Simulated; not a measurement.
Contact densities of YSb against volume

```yaml
crystal:
  lattice:
    - [0.00000, 3.09500, 3.09500]
    - [3.09500, 0.00000, 3.09500]
    - [3.09500, 3.09500, 0.00000]
  atoms:
    - { symbol: Y, position: [0.50000, 0.50000, 0.50000] }
    - { symbol: Sb, position: [0.00000, 0.00000, 0.00000] }
```

Atom numbers follow the list: Y1, Sb2.

The conventional cell has a = 6.190 Å, b = 6.190 Å, c = 6.190 Å, α = 90.00°, β = 90.00°, γ = 90.00°. Around Y (atom 1) lie 6 Sb at 3.10 Å. Around Sb (atom 2) lie 6 Y at 3.10 Å.

The cell is COD entry 1537612, as deposited and not checked against the literature; nothing was relaxed. It differs from other determinations.

Spin–orbit coupling is left out, though it moves levels of the heavy atoms by tenths of an eV or more.

Computed with DFT, PBE, all-electron PAW with datasets made for the crystal, scalar-relativistic.

Settings: a Γ-centred 11×11×11 k mesh, Fermi–Dirac smearing of 0.03 eV, cutoff 240 eV (chosen by the program for this cell), no spin polarisation.

The contact density is the mean electron density over the nuclear volume; its changes set Mössbauer isomer shifts. Changes below are taken from the unscaled cell, where it is 443958 e/Å³ at Y1, 1.34994e+06 e/Å³ at Sb2.

The datasets are made afresh for each cell, so very small changes are uncertain. Scalar relativity leaves out the p1/2 density at heavy nuclei.

**Question.** Tabulate the changes with volume.

**Answer.** 
```json
{"V/V(cell)": "0.9500", "P (GPa)": "3.9", "Δρ(0) Y1 (e/Å³)": "-0.03", "Δρ(0) Sb2 (e/Å³)": "-0.20"}
{"V/V(cell)": "1.0000", "P (GPa)": "0.4", "Δρ(0) Y1 (e/Å³)": "0.00", "Δρ(0) Sb2 (e/Å³)": "0.00"}
{"V/V(cell)": "1.0500", "P (GPa)": "-2.3", "Δρ(0) Y1 (e/Å³)": "0.05", "Δρ(0) Sb2 (e/Å³)": "0.57"}
```

Time and hardware: 3 timed runs behind this (inputs of 2 atoms) took 7 to 11 s of wall time each, on one thread of Arm Neoverse V2. Launch command: `dft run input.yaml --threads 1 --pin off --max-ram 2048MiB --backend cpu --events-out ev --progress --plain --runs-dir out`. The hosts were shared with other jobs. The program was a development build.
